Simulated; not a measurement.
The system is LuAs.

```
Lu As
1.0
     0.00000    2.83819    2.83819
     2.83819    0.00000    2.83819
     2.83819    2.83819    0.00000
Lu As
1 1
Direct
  0.50000 0.50000 0.50000
  0.00000 0.00000 0.00000
```

The cell is a database's computed one.

A run of the program on this cell left the log below. Logs are shortened: lines on timing, memory, paths and dates and some standing lists are left out, and cuts for length are marked.

```text
Warning: RAYON_NUM_THREADS=2 ignored (pool sized by the plan → 2); use --threads N
Engine: dft, aarch64-unknown-linux-gnu
Pseudopotentials: kind: paw
Pseudopotential: Lu, paw, valence charge 25, recommended cutoff 420 eV (normal), Lu.paw
Pseudopotential: As, paw, valence charge 15, recommended cutoff 420 eV (normal), As.paw
Functional definition: BLYP
  parameter beta = 0.0042
  parameter a = 0.04918
  parameter b = 0.132
  parameter c = 0.2533
  parameter d = 0.349
  exchange = b88_x(beta = beta)
  correlation = lyp_c(a = a, b = b, c = c, d = d)
Crystal: 2 atoms, lattice volume = 45.725 Å³
Basis set: ecut = 420 eV, 893 PW (Γ), exchange–correlation on 54×54×54 points (8 copies of the dense FFT grid, shifted against one another)
Bands: 24, of which v1, the nominal top of the filled ones, is band 20 counted from 1 (19 counted from 0)
Symmetry: 48 space group operations
Space group: Fm-3m (ITA 225), of the structure as read, at distance tolerance 3.6e-5 Å
k-points: 29 of 512
Non-local potential: Lu, projectors of the file, l = 0: 3, l = 1: 2, l = 2: 2, l = 3: 3
Non-local potential: As, projectors of the file, l = 0: 2, l = 1: 2, l = 2: 3, l = 3: 1
PAW form: soft (Blöchl's): semilocal exchange-correlation on the pseudo side does not see the compensation charge
PAW frozen core: Lu, regenerated for the run's functional, and the local potential with it (the file was generated under x = pbe(κ = 0.804, μ = 0.2195149727645171), c = pbe(β = 0.06672455060314922))
PAW frozen core: As, regenerated for the run's functional, and the local potential with it (the file was generated under x = pbe(κ = 0.804, μ = 0.2195149727645171), c = pbe(β = 0.06672455060314922))
PAW one-centre angular grid: Lu, 590 points (default); XC on 64 Gauss nodes
PAW one-centre angular grid: As, 590 points (default); XC on 64 Gauss nodes
Initial density: superposition of atomic densities (neutral atoms: chi_scale 0, normalization atom), corrected by the library's trained network
Initial wavefunctions: pseudopotential atomic-orbital guess
Functional: x = b88, c = lyp
SCF iter   1: F=—  HF=-19625.536541 eV  |F-HF|=—  |Δ(HF+E_count)|=         —  Δρ=9.14e-3  dr2=6.17e-2  ethr=1.77e-3  ⟨swp⟩=5.0  Hψ=3343  notcnv=0
preconditioner: auto → Kerker (q_TF=auto, 2.668 Å⁻¹)  [metal: Δε(μ)=0.072 eV  Ē_g=12.985 eV  σ=0.050 eV  W_gap=0.32  n_scr=14 (ndim 8)  ℏωp=29.1 eV  f_vac=0.000  D(μ)=0.29/eV (n_scr^D=0)]
SCF iter   2: F=—  HF=-19625.521676 eV  |F-HF|=—  |Δ(HF+E_count)|=   1.49e-2  Δρ=5.01e-3  dr2=1.96e-2  ethr=1.54e-4  ⟨swp⟩=3.0  Hψ=1687  notcnv=0
[... 63 lines left out ...]
basis re-selected at this cell: Δ(F+E_penalty+E_count) = -8.298e-4 eV, ΔP = +0.016 GPa vs the last step (what re-selecting the basis moved, of the pressure what is left beyond the Pulay correction that the steps carried, after the strain that the cell walked since its last selection, with what the two solves' SCF thresholds leave and, on support functions, any second-order correction that the steps lacked; it is no measure of the basis error at this ecutwfc). The dense FFT grid was sized anew with the basis: this SCF ran on 30×30×30 points, the steps before it on 27×27×27, so part of this shift can come from that change (see relax.cell in the input reference). This SCF's stress stands 1.19e-2 GPa from its target on what of the cell is left free (relax.cell.stress_tol is 5.00e-2 GPa) and its largest allowed force component is 1.23e-28 eV/Å (relax.f_tol is 1.00e-2 eV/Å): within both
SCF converged after 8 iterations
Free energy (F): -19625.554361 eV
Harris-Foulkes:  -19625.554361 eV  (|F-HF|=7.28e-12)
Internal energy: -19625.552243 eV  (E = F + TS)
E sigma→0 (E₀):  -19625.553302 eV
Entropy (-TS):   -0.002119 eV (-1.059 meV/atom)
Fermi energy:    12.997350 eV
--- Per-component energies (eV) ---
  E_band       = -203.990367
  E_kinetic    = 522.540620
  E_local      = -8398.232500  (includes V_loc(G=0)·N_el)
  E_nonlocal   = -101.228763
  E_hartree    = 3757.976686
  E_xc         = -294.491100
  E_vxc        = -333.076186  (∫ρ·V_xc dr)
  E_paw        = -9248.321228  (= ΣΔE_a)
  E_vpaw       = 590.053304  (= ΣTr[D̂ρ^β])
  E_aug_tail   = 0.000046  (compensation charges beyond the density's cutoff)
  E_ewald      = -5864.026631
  E_core_change = 0.230627  (= ΣΔE_core)
  E_smearing   = -0.002119  (= −TS)
  E_closure    = -0.000000  (closes the sum)
  Σ components = -19625.554361   (vs F -19625.554361, Δ=0.00e0)
--- Forces (eV/Å), atoms counted from 1 ---
  atom   1  Lu     0.00000000    -0.00000000    -0.00000000
  atom   2  As    -0.00000000     0.00000000    -0.00000000
  max |Σ_I F_I| component: 2.25e-28 eV/Å
--- Stress (GPa, compression-positive) ---
        0.011938      -0.000000      -0.000000
       -0.000000       0.011938      -0.000000
       -0.000000      -0.000000       0.011938
  P = ⅓ Tr σ = 0.0119 GPa (0.119 kbar)
--- Relaxed structure (4 steps of the walk, 3 accepted, 1 SCFs on fresh bases) ---
  F+E_penalty+E_count = -19625.55436142 eV   max|allowed force component| = 1.233e-28 eV/Å   (the final SCF, on the basis selected at the relaxed cell)
  cell:  # Å, volume = 48.4848 Å³
    - [7.881903609531493e-34, 2.8941783454987373, 2.8941783454987373]
    - [2.8941783454987373, -1.1591971370983591e-33, 2.8941783454987373]
    - [2.8941783454987373, 2.8941783454987373, 4.060374588713674e-34]
  atoms:
    - { symbol: Lu, position: [0.49999999999999994, 0.49999999999999994, 0.49999999999999994] }
    - { symbol: As, position: [7.602019785732269e-47, -7.762739020102931e-47, -8.694910579452764e-47] }
```

Problem. What input gives this log?

Solution. Relaxation of cell and atoms with BLYP, no spin polarisation. The files as run (others can give the same):

input.yaml
```yaml
crystal:
  lattice:
    - [0.0, 2.838190747, 2.838190747]
    - [2.838190747, 0.0, 2.838190747]
    - [2.838190747, 2.838190747, 0.0]
  atoms:
    - { symbol: Lu, position: [0.5, 0.5, 0.5] }
    - { symbol: As, position: [0.0, 0.0, 0.0] }
hamiltonian:
  xc: blyp
  pseudopotentials: { kind: paw }
kpoints:
  mp_grid: { grid: [8, 8, 8] }
scf:
  occupations: { method: fermi_dirac, width: 0.05 }
output:
  forces: true
  stress: true
relax:
  f_tol: 0.01
  max_steps: 40
  cell: { stress_tol: 0.05 }
```

Potentials or basis: built-in PAW.
Run with:
```console
$ dft run input.yaml --threads 2 --pin off --max-ram 5632MiB --backend cpu --events-out ev --progress --plain --runs-dir out
```

Caveat: the plane-wave basis is chosen anew once the cell has moved, so the energies of steps on either side of that aren't comparable; the PAW data sets come from PBE, with cores solved anew for the run's functional, which leaves a small shift of forces and pressure.

Timing: the BLYP cell relaxation behind this (2 atoms in its input) took 6.2 s of wall time on 2 threads of Arm Neoverse V1, with a peak memory of 0.35 GiB. The host was shared, and the program was a development build.
